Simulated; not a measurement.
**Relaxation of RbAu**

All numbers below come from DFT LDA, scalar-relativistic, plane waves, PAW. (420 eV cutoff, 14×14×14 k-mesh, Gaussian smearing of 0.10 eV, no spin polarisation)

What was changed: uniaxial strain along a, with b, c and atoms relaxed: -4.5 %.

Spin–orbit coupling is left out, which can shift energies with elements as heavy as these.

Command:

```bash
dft run input.yaml --threads 1 --pin off --max-ram 2560MiB --backend cpu --events-out ev --progress --plain --runs-dir out
```

Input:

```yaml
crystal:
  lattice:
    - [3.726769021, 0.0, 0.0]
    - [0.0, 3.9462776675, 0.0]
    - [0.0, 0.0, 3.9462776675]
  atoms:
    - { symbol: Rb, position: [0.5, 0.5, 0.5] }
    - { symbol: Au, position: [0.0, 0.0, 0.0] }
basis:
  ecutwfc: 420
kpoints:
  mp_grid: { grid: [14, 14, 14] }
hamiltonian:
  xc: lda
scf:
  occupations: { method: gaussian, width: 0.1 }
output:
  forces: true
  stress: true
  eigenvalues: true
relax:
  adjacent_minimum: "off"
  f_tol: 0.008
  max_steps: 40
  cell: { stress_tol: 0.015, fix: [a, angles] }
```

F is the free energy. Steps run on the plane waves of an earlier cell, but the last one, and at times one on the way, on a freshly chosen basis, so a repeated geometry can differ a little in energy. The held parts of the cell keep their stress, so P needn't end at zero.

Steps:

```tsv
step	F − F(1) (eV)	largest force component (eV/Å)	V (Å³/atom)	P (GPa)
1	0.0000	0.000	29.019	0.50
2	-0.0006	0.000	29.213	0.33
3	-0.0008	0.000	29.397	0.17
4	-0.0009	0.000	29.397	0.17
```

Relaxed structure:

```
CELL_PARAMETERS angstrom
3.72677 0.00000 0.00000
0.00000 3.97194 0.00000
0.00000 0.00000 3.97194
ATOMIC_POSITIONS crystal
Rb 0.50000 0.50000 0.50000
Au 0.00000 0.00000 0.00000
```

It takes space group P4/mmm (No. 123, tetragonal). The conventional cell has a = 3.972 Å, b = 3.972 Å, c = 3.727 Å, α = 90.00°, β = 90.00°, γ = 90.00°. Rb (site symmetry 4/mmm) has 8 Au at 3.37 Å and 2 Rb at 3.73 Å as nearest neighbours. Au (site symmetry 4/mmm) has 8 Rb at 3.37 Å and 2 Au at 3.73 Å as nearest neighbours.

The run converged. It took 68 s on 1 thread of Arm Neoverse V1, on a shared host, peak memory 0.52 GiB.